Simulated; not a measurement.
A plane-wave DFT run (scalar-relativistic PAW potentials unless the input names others): input and command.

```yaml
crystal:
  lattice:
    - [0.0, 3.0958410915, 3.0958410915]
    - [3.0958410915, 0.0, 3.0958410915]
    - [3.0958410915, 3.0958410915, 0.0]
  atoms:
    - { symbol: Ti, position: [0.75, 0.75, 0.75], spin: 0.27 }
    - { symbol: Ti, position: [0.25, 0.25, 0.25], spin: 0.27 }
    - { symbol: Ti, position: [0.0, 0.0, 0.0], spin: 1.13 }
    - { symbol: Al, position: [0.5, 0.5, 0.5] }
basis:
  ecutwfc: 420
kpoints:
  mp_grid: { grid: [12, 12, 12] }
hamiltonian:
  xc: pbe
scf:
  occupations: { method: gaussian, width: 0.1 }
  convergence: { dr2_threshold: 0.0 }
  max_iter: 75
output:
  forces: true
  eigenvalues: true
  stress: true
magnetization:
  spin_polarized: true
```

```bash
dft run input.yaml --threads 1 --pin off --max-ram 2560MiB --backend cpu --events-out ev --progress --plain --runs-dir out
```

Question: What will the program do with this input?

Answer: The program refuses it, because of an SCF threshold below what rounding errors let most runs reach (scf.convergence.dr2_threshold: not typed → 0.0). Without that key it is accepted.

Abridged log:
```
Error: invalid value for `scf.convergence.dr2_threshold`: must be finite and > 0; got 0 eV
```